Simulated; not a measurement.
# Searching the electronic states of TiO2

Is TiO2 magnetic at this level, in which order, and do all starts find it? Single-point runs from several starts follow. System: TiO₂, the measured crystal structure (space group I4_1/amd, primitive cell doubled); the cell holds 12 atoms. Source: COD entry 9008213; the sample's temperature and pressure aren't taken into account.

Computed with an electronic-structure code (DFT PBE, PAW, plane waves, scalar-relativistic, unless a step's input says otherwise).

**What is known from experiment.**

**Q: What are the cell and the bond lengths?**

A: Anatase is tetragonal, space group I4₁/amd, with compiled cell edges a = 3.7842 Å and c = 9.5146 Å [6]. A compiled EXAFS result, taken at the Ti K edge, puts the six nearest oxygens at an average of 1.97 Å from titanium [7]; the shell in fact consists of four shorter and two slightly longer bonds. The handbook density of 3.84 g/cm³ [8] is a little over 1% below what this cell implies for stoichiometric TiO₂. The density therefore suits a rough check only.

**Q: Where does direct optical absorption set in?**

A: Ellipsometry at 20 K on an undoped single crystal shows a sharp peak at 3.79 eV for light polarized perpendicular to c, with an Urbach tail below it, and a broader feature at 4.61 eV [5]. For light polarized along c the peak is at 4.13 eV [5]. The 3.79 and 4.13 eV peaks stay in place in a crystal n-doped to 2 × 10¹⁹ cm⁻³ [5]. The source reports strongly bound excitons in anatase [5], so the 3.79 eV peak is not the direct quasiparticle gap, which lies higher by roughly 0.2 eV. The smallest gap is indirect and lies below the peak.

**Q: Where are the Raman lines?**

A: In a commercial powder with crystallites of about 200 nm, excited at 514.5 nm, the Eg modes are at 143.0 (at 298 K), 197.8 and 638.4 cm⁻¹, and the lower B1g mode is at 394.8 cm⁻¹, all at room temperature and within ±0.6 cm⁻¹ [2]. A single position, 516.1 cm⁻¹, is given for both A1g and the upper B1g mode [2], so it cannot test the splitting between them.

**Q: How do the infrared modes respond to strain?**

A: Single-crystal values quoted from earlier work put the two transverse Eu modes at 262.0 and 435 cm⁻¹, and the A2u mode at 367 cm⁻¹ [9]. Epitaxial films on (110) NdGaO₃, stretched in the plane and compressed along c, have lower Eu frequencies at room temperature. In a 20 nm film strained by 1.67% along a and 1.44% along b, the lower mode is at 242.7 or 244.6 cm⁻¹, depending on polarization, and the upper one at 425.8 or 424.9 cm⁻¹ [9]. In films of 80 and 100 nm, with strains of 0.8% or less, the lower mode lies between 252.8 and 257.3 cm⁻¹ [9]. The source regards the shifts in these two films as equal within error, and argues from the small Eu shifts that a dramatic softening of the A2u mode is unlikely [9].

**Q: What is its thermochemistry at room temperature?**

A: Compiled values give an enthalpy of formation from the elements of −224.6 kcal/mol at 298.15 K [1], a standard entropy of 49.9 J/(mol K) at 298 K [3] and a heat capacity Cp of 55.3 J/(mol K) at 298.15 K [4]. The enthalpy is too coarse a test for the energy difference between anatase and rutile, which is only a few kJ/mol.

Sources

[1] a printed reference work, on thermochemical properties of inorganic elements and compounds
[2] "Contactless Temperature Sensing at the Microscale Based on Titanium Dioxide Raman Thermometry" (2021, doi:10.3390/bios11040102)
[3] a printed reference work, on thermochemistry of titanium hydride, halides, oxides, carbide, nitride
[4] a printed reference work, on heat capacities of inorganic compounds
[5] "Strongly bound excitons in anatase TiO2 single crystals and nanoparticles" (2016, arXiv:1601.01244)
[6] a printed reference work, on octahedral connectivity and titanium dioxide polymorph structures
[7] a printed reference work, on structure of silica sonogels and aerogels
[8] a printed reference work, on physical properties and thermochemistry of common oxides
[9] "No clear evidence of ferroelectric order in tensile-strained anatase-TiO2 thin films grown on (110) NdGaO3 substrates" (2016, arXiv:1602.02571)

This is context; the session makes no direct comparison.

## (1) Starting point

The structure is tetragonal, space group I4_1/amd (No. 141). The conventional cell has a = 3.784 Å, b = 3.784 Å, c = 9.515 Å, α = 90.00°, β = 90.00°, γ = 90.00°. Ti (site symmetry -4m2) is surrounded by 6 O at 1.93 to 1.98 Å. O (site symmetry 2mm) is surrounded by 3 Ti at 1.93 to 1.98 Å.

Coordinates:

```
Ti O
1.0
     0.00000    0.00000   -9.51460
     3.78420   -3.78420    0.00000
    -1.89210   -1.89210    4.75730
Ti O
4 8
Direct
  0.00000 0.00000 0.00000
  0.50000 0.50000 0.00000
  0.00000 0.25000 0.50000
  0.50000 0.75000 0.50000
  0.79190 0.00000 0.00000
  0.29190 0.50000 0.00000
  0.79190 0.25000 0.50000
  0.29190 0.75000 0.50000
  0.70810 0.75000 0.50000
  0.20810 0.25000 0.50000
  0.70810 0.50000 0.00000
  0.20810 0.00000 0.00000
```

Labels such as O12 number the atoms in the order of the input file.

First come: parallel moments, plain SCF; opposed moments ++--, plain SCF; no spin polarisation; spin on, no moments given (the program may seed its own), plain SCF. What is tried next depends on their ends.

A plain SCF has the search for lower states switched off and ends at the first converged state. Ends within 0.2 meV/atom and 0.1 μB count as one state.

Site moments are integrals over atomic spheres and don't add up to the total.

## (2) Parallel moments, plain SCF

input.yaml reads:

```yaml
crystal:
  lattice:
    - [0.0, 0.0, -9.5146]
    - [3.7842, -3.7842, 0.0]
    - [-1.8921, -1.8921, 4.7573]
  atoms:
    - { symbol: Ti, position: [0.0, 0.0, 0.0], spin: 1.0 }
    - { symbol: Ti, position: [0.5, 0.5, 0.0], spin: 1.0 }
    - { symbol: Ti, position: [0.0, 0.25, 0.5], spin: 1.0 }
    - { symbol: Ti, position: [0.5, 0.75, 0.5], spin: 1.0 }
    - { symbol: O, position: [0.7919, 0.0, 0.0] }
    - { symbol: O, position: [0.2919, 0.5, 0.0] }
    - { symbol: O, position: [0.7919, 0.25, 0.5] }
    - { symbol: O, position: [0.2919, 0.75, 0.5] }
    - { symbol: O, position: [0.7081, 0.75, 0.5] }
    - { symbol: O, position: [0.2081, 0.25, 0.5] }
    - { symbol: O, position: [0.7081, 0.5, 0.0] }
    - { symbol: O, position: [0.2081, 0.0, 0.0] }
magnetization:
  spin_polarized: true
hamiltonian:
  xc: pbe
  pseudopotentials: { kind: paw }
basis:
  ecutwfc: 420
kpoints:
  mp_grid: { grid: [3, 3, 5] }
scf:
  occupations: { method: gaussian, width: 0.05 }
  lower_state_search: "off"
output:
  forces: true
  stress: true
  write_density: true
  write_potential: true
  elf: true
  volumetric_format: npy
```

Started as:

```
$ dft run input.yaml --threads 4 --pin off --max-ram 9216MiB --backend cpu --events-out ev --progress --plain --runs-dir out
```

What it wrote, shortened:

```text
Warning: crystal.symmetry: narrowed to the stabiliser of the k-point mesh — unitary ops 16 → 8; excluded 8 operations that carry a point of the 3×3×5 mesh (shift [0, 0, 0]) off the mesh (the run samples exactly the mesh kpoints.mp_grid names, as under crystal.symmetry.detect: false, and [...]
Pseudopotentials: kind: paw
Pseudopotential: Ti, paw, valence charge 12, recommended cutoff 420 eV (normal), Ti.paw
Pseudopotential: O, paw, valence charge 6, recommended cutoff 420 eV (normal), O.paw
Functional definition: PBE
[...]
Crystal: 12 atoms, lattice volume = 136.251 Å³
Basis set: ecut = 420 eV, 2635 PW (Γ), exchange–correlation on 128×72×80 points (8 copies of the dense FFT grid, shifted against one another)
Bands: 62, of which v1, the nominal top of the filled ones, is band 48 counted from 1 (47 counted from 0)
Symmetry: 8 space group operations
k-points: 16 of 45
[...]
Starting moments: Σ|m| = 4 μB on 4 of 12 sites
[...]
SCF iter   1: F=—  HF=-14555.225052 eV  |F-HF|=—  |Δ(HF+E_count)|=         —  Δρ=5.49e-2 (↑5.29e-2 ↓5.49e-2)  dr2=5.90e0  dr2_m=2.37e0  M=0.000 μB ∫|m|=0.884 μB  β_m=0.30  ethr=3.10e-3  ⟨swp⟩=5.1  Hψ=7384  notcnv=0
[...]
spin=Collinear: Resta preconditioning applied to the charge; magnetization (m = ρ↑ − ρ↓) channel mixes plain (no charge-response kernel on spin).
[...]
spin-set hold released at iteration 8 (site moments contracting): the magnetisation degrees of freedom join the quasi-Newton model from the next iteration; the mixer history was flushed
[...]
SCF iter  14: F=-14554.938245 eV  HF=-14554.938245 eV  |F-HF|=4.06e-9  |Δ(HF+E_count)|=   3.60e-8  Δρ=6.42e-7 (↑6.42e-7 ↓5.91e-7)  dr2=3.01e-9  dr2_m=8.33e-11  M=0.000 μB ∫|m|=0.000 μB  ethr=5.42e-11  ⟨swp⟩=11.2  Hψ=12053  notcnv=0
WARN: the starting moments were not kept: the SCF closed with an absolute magnetisation of 1.7e-5 μB, where they sum to 4 μB in size (4 sites). That is at most 0.1 of that sum. Measured as dr2_m measures the in/out step, that magnetisation stands 2.6e-11 eV from none, at or under the [...]
SCF converged after 14 iterations
Magnetization: 0.0000 μB (48.0000 up, 48.0000 down)
Absolute magnetization: 0.0000 μB (∫|ρ↑−ρ↓|, with the PAW one-centre terms)
Spin contamination: 0.0000 ħ² per cell (⟨S²⟩ above its minimum at these occupations)
[...]
Free energy (F): -14554.938245 eV
[...]
E sigma→0 (E₀):  -14554.938245 eV
Fermi energy:    8.389171 eV
[...]
--- Forces (eV/Å), atoms counted from 1 ---
  atom   1  Ti     0.00384862    -0.00384862     0.00000000
  atom   2  Ti     0.00384862    -0.00384862     0.00000000
  atom   3  Ti    -0.00384862     0.00384862    -0.00000000
  atom   4  Ti    -0.00384862     0.00384862    -0.00000000
  atom   5  O      0.00163624    -0.00158542     0.10037678
  atom   6  O      0.00163624    -0.00158542     0.10037678
  atom   7  O     -0.00158542     0.00163624     0.10037678
  atom   8  O     -0.00158542     0.00163624     0.10037678
[...]
--- Stress (GPa, compression-positive) ---
        4.750065       0.001181       0.009494
        0.001181       4.750065       0.009494
        0.009494       0.009494       6.029063
  P = ⅓ Tr σ = 5.1764 GPa (51.764 kbar)
--- Band table (eV; the first three rows and the last of 32) ---
[...]
```

Wall time 19 s (4 threads of Intel Xeon at 2.50GHz (Skylake/Cascade Lake), shared host); peak memory 0.7 GiB.

The state reached is non-magnetic, a gap of 2.13 eV on the k-mesh.

Density in a lattice plane of the grid's cell (edges 9.51 and 5.35 Å, at 0.000 of the third edge), which holds Ti and O.

Ten even steps from ' ' (0.02 e/Å³) to '@' (10.02 e/Å³):
```
**--    ::--::                      ::--::    --
                                                
                                                
                                                
            ..--::    --**--    ::--..          
            ==##==  ..##@@##..  ==##==          
            ..--::    --**--    ::--..          
                                                
                                                
                                                
**--    ::--::                      ::--::    --
@@##..  ==##==                      ==##==  ..##
```
Columns run along the first of these edges and rows up along the second, over one cell in 24 and 12 even steps from the bottom left corner. Atoms in the plane (fractional): Ti at (0.00, 0.00), Ti at (0.50, 0.50), O at (0.79, 0.00), O at (0.29, 0.50), O at (0.71, 0.50), O at (0.21, 0.00).

ELF in the same plane.

Values, 6 rows by 12 columns:
```
0.22 0.05 0.57 0.52 0.05 0.06 0.04 0.06 0.05 0.52 0.57 0.05
0.04 0.06 0.04 0.53 0.58 0.05 0.19 0.05 0.58 0.53 0.04 0.06
0.00 0.01 0.37 0.76 0.73 0.34 0.00 0.34 0.73 0.76 0.37 0.01
0.04 0.06 0.04 0.54 0.58 0.04 0.19 0.04 0.58 0.54 0.04 0.06
0.22 0.05 0.57 0.52 0.05 0.06 0.04 0.06 0.05 0.52 0.57 0.05
0.00 0.36 0.72 0.75 0.38 0.01 0.00 0.01 0.38 0.75 0.72 0.36
```
Columns run along the first of these edges and rows up along the second, over one cell in 12 and 6 even steps from the bottom left corner. Atoms in the plane (fractional): Ti at (0.00, 0.00), Ti at (0.50, 0.50), O at (0.79, 0.00), O at (0.29, 0.50), O at (0.71, 0.50), O at (0.21, 0.00).

Both are smooth fields of the valence electrons: close to the nuclei they are not physical.

Maxima of ELF outside the ion cores: 0.84 in the shell around O, 0.6 Å from O.

[end of part 1 of 2]
